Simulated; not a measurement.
# W2C: normal modes

The task, for W2C: relax the cell and get the zone-centre phonons.

Computed with an electronic-structure code (DFT PBE, scalar-relativistic, plane waves, PAW, unless a step's input says otherwise).

## 1. Starting point

Symmetry: P-31m, No. 162, trigonal system. The conventional cell has a = 5.257 Å, b = 5.257 Å, c = 4.779 Å, α = 90.00°, β = 90.00°, γ = 120.00°. W (site symmetry m) is surrounded by 3 C at 2.11 to 2.13 Å. C (site symmetry -3m) has 6 W at 2.11 Å as nearest neighbours. C (site symmetry 32) is surrounded by 6 W at 2.13 Å.

Structure file:

```cif
data_structure
_symmetry_space_group_name_H-M 'P-31m'
_symmetry_Int_Tables_number 162
_cell_length_a 5.2569
_cell_length_b 5.2569
_cell_length_c 4.7794
_cell_angle_alpha 90.000
_cell_angle_beta 90.000
_cell_angle_gamma 120.000
_cell_volume 114.38
loop_
_atom_site_label
_atom_site_type_symbol
_atom_site_symmetry_multiplicity
_atom_site_Wyckoff_symbol
_atom_site_fract_x
_atom_site_fract_y
_atom_site_fract_z
_atom_site_occupancy
W1 W 6 k 0.66797 0.66797 0.24790 1
C1 C 1 a 0.00000 0.00000 0.00000 1
C2 C 2 d 0.66667 0.33333 0.50000 1
```

The structure comes from the Materials Project (structure only).

## 2. Probe: one point at the start

Input file input.yaml:

```yaml
crystal:
  lattice:
    - [5.2568539065, 0.0, 0.0]
    - [-2.6284269532, 4.552569027, 0.0]
    - [0.0, 0.0, 4.779412]
  atoms:
    - { symbol: W, position: [0.667974, 0.667974, 0.247896] }
    - { symbol: W, position: [0.332026, 0.332026, 0.752104] }
    - { symbol: W, position: [0.0, 0.332026, 0.247896] }
    - { symbol: W, position: [0.332026, 0.0, 0.247896] }
    - { symbol: W, position: [0.667974, 0.0, 0.752104] }
    - { symbol: W, position: [0.0, 0.667974, 0.752104] }
    - { symbol: C, position: [0.0, 0.0, 0.0] }
    - { symbol: C, position: [0.66666667, 0.33333333, 0.5] }
    - { symbol: C, position: [0.33333333, 0.66666667, 0.5] }
basis:
  ecutwfc: 420
kpoints:
  mp_grid: { grid: [6, 6, 4] }
hamiltonian:
  xc: pbe
scf:
  occupations: { method: gaussian, width: 0.1 }
output:
  forces: true
  stress: true
  eigenvalues: true
```

On the command line:

```console
$ dft run input.yaml --threads 2 --pin off --max-ram 5120MiB --backend cpu --events-out ev --progress --plain --runs-dir out
```

The program printed (excerpt; [...] marks lines left out):

```text
[...]
SCF converged after 6 iterations
Free energy (F): -63061.893228 eV
[...]
E sigma→0 (E₀):  -63061.873603 eV
Entropy (-TS):   -0.039250 eV (-4.361 meV/atom)
Fermi energy:    21.160020 eV
[...]
--- Forces (eV/Å), atoms counted from 1 ---
  atom   1  W      0.04544681     0.07871618    -0.04154575
  atom   2  W     -0.04544681    -0.07871618     0.04154575
  atom   3  W      0.04544681    -0.07871618    -0.04154575
  atom   4  W     -0.09089362     0.00000000    -0.04154575
  atom   5  W      0.09089362    -0.00000000     0.04154575
  atom   6  W     -0.04544681     0.07871618     0.04154575
  atom   7  C      0.00000000     0.00000000    -0.00000000
  atom   8  C     -0.00000000    -0.00000000    -0.00000000
[...]
--- Stress (GPa, compression-positive) ---
       -1.988040       0.000000       0.000000
       -0.000000      -1.988040      -0.000000
        0.000000      -0.000000      -1.719913
  P = ⅓ Tr σ = -1.8987 GPa (-18.987 kbar)
--- Band table (eV; the first three rows and the last of 24) ---
[...]
```

It took 16 s on 2 threads of Intel Xeon at 2.50GHz (Skylake/Cascade Lake), shared host; peak memory 0.47 GiB.

From the probe: pressure -1.9 GPa, largest force 0.10 eV/Å, gap on this mesh none (metal). The gap decides the next run's mesh: 12×12×8 points.

(Continued in part 2 of 4.)
